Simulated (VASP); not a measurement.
CaH2O2 (Portlandite), 5 atoms in the cell. Symmetry: P-3m1, No. 164, trigonal system. Conventional cell: a = 3.589 Å, b = 3.589 Å, c = 4.911 Å, α = 90.00°, β = 90.00°, γ = 120.00°. Around Ca (site symmetry -3m) lie 6 O at 2.37 Å. O (site symmetry 3m) is surrounded by 1 H at 0.95 Å. H (site symmetry 3m) is surrounded by 1 O at 0.95 Å. 

```yaml
Program: VASP 6.6.1
Task: band structure
Functional: PBEsol
Potentials_or_basis: VASP PAW PBE potentials, release 64 (Ca_sv, O, H)
Cutoff: 520 eV
k_mesh: 10 × 10 × 6
Occupations: gaussian, width 0.02 eV
Spin: no spin polarisation
Ladder: free
Further_INCAR_settings: ALGO = Normal; EDIFF = 1e-06; NBANDS = 20
```

Potentials or basis: VASP PAW PBE potentials, release 64 (Ca_sv, O, H).

Run with:

```bash
$ cat potpaw_PBE.64/Ca_sv/POTCAR potpaw_PBE.64/O/POTCAR potpaw_PBE.64/H/POTCAR > POTCAR
$ mpirun -np 2 vasp_std > vasp.out
```

Hardware: 2 MPI ranks on Intel(R) Xeon(R) Platinum 8259CL CPU @ 2.50GHz (Skylake/Cascade Lake) (shared host).

How long does it take, and how much memory?

Run time: 68 s on 2 MPI ranks on Intel(R) Xeon(R) Platinum 8259CL CPU @ 2.50GHz (Skylake/Cascade Lake), with other jobs on the host, peak memory 0.27 GiB a rank. Counts: scf iterations 37, k points 72.
